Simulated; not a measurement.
**LDA, PBE, PBEsol and r²SCAN on NbIr**

```xyz
2
Lattice="2.8782 0.0000 0.0000 0.0000 2.8782 0.0000 0.0000 0.0000 3.8742" Properties=species:S:1:pos:R:3 pbc="T T T"
Nb    1.4391    1.4391    1.9371
Ir    0.0000    0.0000    0.0000
```

Atoms are numbered in the order listed.

Conventional cell: a = 2.878 Å, b = 2.878 Å, c = 3.874 Å, α = 90.00°, β = 90.00°, γ = 90.00°. Nb (atom 1) has 8 Ir at 2.81 Å and 4 Nb at 2.88 Å as nearest neighbours. Ir (atom 2) is surrounded by 8 Nb at 2.81 Å and 4 Ir at 2.88 Å.

Structure from Materials Project entry mp-1359 (possibly hypothetical), not relaxed further.

No spin–orbit coupling, which matters for the heavy atoms here.

One fixed cell is solved with several functionals by LAPW (all electrons), scalar-relativistically. A positive pressure means that the functional wants a larger cell.

The runs use a Γ-centred 14×14×11 k mesh, Fermi–Dirac smearing of 0.05 eV, basis error target 0.25 meV/atom, no spin polarisation.

```csv
setting,P (GPa),"lowest level at Γ above −25 eV, from the valence-band top or, without a gap, the Fermi level (eV)"
PBEsol,-8.03,-8.41
LDA,?,-8.39
r²SCAN,-3.36,-8.81
PBE,?,-8.37
```

Give the missing entry: row "LDA", column "P (GPa)".

-12.67.

Give the missing entry: row "PBE", column "P (GPa)".

0.24.

Run times: 4 timed runs behind this (inputs of 2 atoms) took 98 s to 2.6 min of wall time each, on one thread of Arm Neoverse V1 or Arm Neoverse V2. Launch command: `dft run input.yaml --threads 1 --pin off --max-ram 2048MiB --backend cpu --events-out ev --progress --plain --runs-dir out`. The hosts were shared, and the program was a development build.
